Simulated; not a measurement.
All-electron card of InTe

```
CELL_PARAMETERS angstrom
3.61000 0.00000 0.00000
0.00000 3.61000 0.00000
0.00000 0.00000 3.61000
ATOMIC_POSITIONS crystal
In 0.00000 0.00000 0.00000
Te 0.50000 0.50000 0.50000
```

Atoms are numbered in the order listed.

The geometry is COD entry 1537671, unchecked; take it as a test cell.

No spin–orbit coupling, which matters for the heavy atoms here.

Levels of theory: DFT, LDA, all-electron LAPW, scalar-relativistic; DFT, LDA, PAW with the program's default frozen-core files, scalar-relativistic.

For LAPW: a Γ-centred 10×10×10 k mesh, Fermi–Dirac smearing of 0.05 eV, basis error target 1 meV/atom, no spin polarisation. PAW takes a cutoff of 420 eV at this cell (files made with PBE, cores remade for this functional). The runs share mesh, smearing and spin set-up. Values come from LAPW unless marked.

```
Pressure at this cell : 8.22 GPa
Band gap              : none: with an odd electron count and no spin polarisation the bands can't all be full, a metal in this set-up (spin order or a larger cell could open a gap)
Volume per atom       : 23.52 Å³
```

Task: Give the computed value. Bader charges (from the PAW run).

Result: In1 +0.48, Te2 -0.48 e.

Task: Predict this quantity. Density of states at the Fermi level (0.2 eV bin).

Result: 1.09 states/eV per cell.

Task: Löwdin charges (with 0.08 e of the cell spilling out of the atomic basis, so their sizes and signs hang on that basis): what does the calculation give?

Result: In1 -0.16, Te2 0.24 e.

Cost: of two timed runs behind this (inputs of 2 atoms), the shorter needed 14 s of wall time and the longer 25 s, on one thread of Arm Neoverse V2. Launch command: `dft run input.yaml --threads 1 --pin off --max-ram 3072MiB --backend cpu --events-out ev --progress --plain --runs-dir out`. The hosts were shared, and the program was a development build.
